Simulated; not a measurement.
Level of theory: DFT PBE, scalar-relativistic, plane waves, PAW. All cells share a 420 eV cutoff and Γ-centred k meshes spaced at most 0.3 Å⁻¹ (0.19 for metals, 2π included).

All energies are static (0 K, no zero-point motion). The comparison covers the computed candidates alone. For metals, differences of a few meV/atom aren't resolved. No run is spin-polarised.

Task: Order these relaxed structures of ScRu₂ by energy, lowest first, with the energy over the lowest of them.
A.

```xyz
12
Lattice="5.1315 0.0000 0.0000 -2.5657 4.4440 0.0000 0.0000 0.0000 8.6241" Properties=species:S:1:pos:R:3 pbc="T T T"
Sc    0.0000    2.9627    3.7263
Sc    2.5657    1.4813    4.8978
Sc    2.5657    1.4813    8.0383
Sc    0.0000    2.9627    0.5858
Ru    0.0000    1.5287    6.4681
Ru   -1.2419    3.6796    6.4681
Ru    1.3239    0.7643    2.1560
Ru    2.5657    2.9153    2.1560
Ru    1.2419    3.6796    6.4681
Ru    0.0000    0.0000    0.0000
Ru    3.8076    0.7643    2.1560
Ru    0.0000    0.0000    4.3121
```

B.

```xyz
3
Lattice="4.4033 0.0000 0.0000 -2.2016 3.8133 0.0000 0.0000 0.0000 2.8967" Properties=species:S:1:pos:R:3 pbc="T T T"
Sc    0.0000    0.0000    0.0000
Ru    0.0000    2.5422    1.4484
Ru    2.2016    1.2711    1.4484
```

Result: A (0 meV/atom), B (285 meV/atom).

Timing: 4 of the runs behind this (PBE cell relaxation; inputs of 2 to 12 atoms) took 22 s to 7.1 min of wall time each, on 1 to 4 threads of Arm Neoverse V1 or Intel Xeon 6975P-C (Granite Rapids), where recorded. Some hosts were shared with other jobs. The program was a development build.
